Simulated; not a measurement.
**MgSiP2: the band gap up the ladder of functionals**

One table from this session's results is given with a row withheld; the runs are named, their logs left out.

The runs shown are made with an electronic-structure code. PAW datasets, plane waves. No spin polarisation and no zero-point or thermal motion.

## The system as given

The cell was relaxed beforehand with r2SCAN.

It is tetragonal, I-42d (No. 122); conventional cell a = 5.720 Å, c = 10.199 Å, 20.86 Å³ an atom. Around Mg lie 4 P at 2.54 Å; around Si lie 4 P at 2.25 Å; around P lie 2 Si at 2.25 Å and 2 Mg at 2.54 Å.

Structure file:

```
Mg Si P
1.0
    -2.86021    2.86021    5.09946
     2.86021   -2.86021    5.09946
     2.86021    2.86021   -5.09946
Mg Si P
2 2 4
Direct
  0.50000 0.50000 0.00000
  0.25000 0.75000 0.50000
  0.00000 0.00000 0.00000
  0.75000 0.25000 0.50000
  0.66771 0.12500 0.04271
  0.87500 0.91771 0.54271
  0.37500 0.33229 0.45729
  0.08229 0.62500 0.95729
```

The first run:

Contents of input.yaml:

```yaml
crystal:
  lattice:
    - [-2.8602147036, 2.8602147036, 5.0994615627]
    - [2.8602147036, -2.8602147036, 5.0994615627]
    - [2.8602147036, 2.8602147036, -5.0994615627]
  atoms:
    - { symbol: Mg, position: [0.5, 0.5, 0.0] }
    - { symbol: Mg, position: [0.25, 0.75, 0.5] }
    - { symbol: Si, position: [0.0, 0.0, 0.0] }
    - { symbol: Si, position: [0.75, 0.25, 0.5] }
    - { symbol: P, position: [0.6677052023, 0.125, 0.0427052023] }
    - { symbol: P, position: [0.875, 0.9177052023, 0.5427052023] }
    - { symbol: P, position: [0.375, 0.3322947977, 0.4572947977] }
    - { symbol: P, position: [0.0822947977, 0.625, 0.9572947977] }
kpoints:
  mp_grid: { grid: [6, 6, 6] }
  band_path:
    path:
      - [[0.0, 0.0, 0.0], [5.026818781957e-18, 3.378925412487e-17, 0.5], [0.25, 0.25, 0.25], [4.940357507734e-17, 0.5, -1.406407861663e-17], [0.0, 0.0, 0.0], [0.5, 0.5, -0.5], [0.3286481720619, 0.6713518279381, -0.3286481720619]]
      - [[-0.3286481720619, 0.3286481720619, 0.3286481720619], [0.0, 0.0, 0.0]]
      - [[5.026818781957e-18, 3.378925412487e-17, 0.5], [-0.1572963441237, 0.1572963441237, 0.5]]
      - [[0.5, 0.5, -0.1572963441237], [0.5, 0.5, -0.5]]
    npoints: 10
hamiltonian:
  xc: pbe
scf:
  occupations: { method: fermi_dirac, width: 0.02 }
  n_extra_bands: 6
output:
  forces: true
  stress: true
  eigenvalues: true
  write_density: true
  write_potential: true
  elf: true
  volumetric_format: npy
```

On the command line:

```sh
dft run input.yaml --threads 2 --pin off --max-ram 29491MiB --backend cpu --events-out ev --progress --plain --runs-dir out
```

Among the steps run: Band structure with PBE; r2SCAN at the same geometry; Single point with HSE06; PBE0 at the same geometry; Single point with LDA; DDH-PBE0 at the same geometry; r2SCAN0.

One table of the session follows, with a row left open; its other results are not shown here.

| level | gap (eV) |
| --- | --- |
| PBE | ? |
| r2SCAN | 1.62 |
| HSE06 | 2.00 |
| PBE0 | 2.67 |
| LDA | 1.22 |
| DDH-PBE0 | 1.95 |
| r2SCAN0 | 2.82 |

Estimate the missing values for PBE.

**Answer.** gap (eV): 1.35. In the column «gap (eV)» it lies between LDA (1.22) and r2SCAN (1.62).

Meshes: PBE 6×6×6, r2SCAN 6×6×6, HSE06 4×4×4, PBE0 4×4×4, LDA 6×6×6, DDH-PBE0 4×4×4, r2SCAN0 4×4×4

What this shows: LDA gives the least gap, 1.22 eV, and r2SCAN0 the largest, 2.82 eV. Against HSE06, PBE is short by 0.65 eV, at 67 % of it, and r2SCAN 81 %. PBE0 lies 0.67 eV above HSE06, which differs from it by screening the long-range exchange.

Limits of these values: Warnings in the runs' records: stress scf threshold loose, stress exchange threshold loose.

Timing: 7 timed runs behind this (inputs of 8 atoms) took 6.8 to 96 s of wall time each (median 49 s), on 2 threads of AMD EPYC 7R13 (Zen 3), plus one NVIDIA H100 GPU for 4 of the runs. Among them: LDA single point, 6.8 s on 2 threads; PBE band structure, 13 s on 2 threads; r2SCAN single point, 14 s on 2 threads; PBE0 single point, 49 s on one NVIDIA H100 GPU, with 2 threads; HSE06 single point, 51 s on one NVIDIA H100 GPU, with 2 threads; r2SCAN0 single point, 96 s on one NVIDIA H100 GPU, with 2 threads. The times give a sense of scale, and aren't a controlled comparison. The hosts were shared, and the program was a development build.
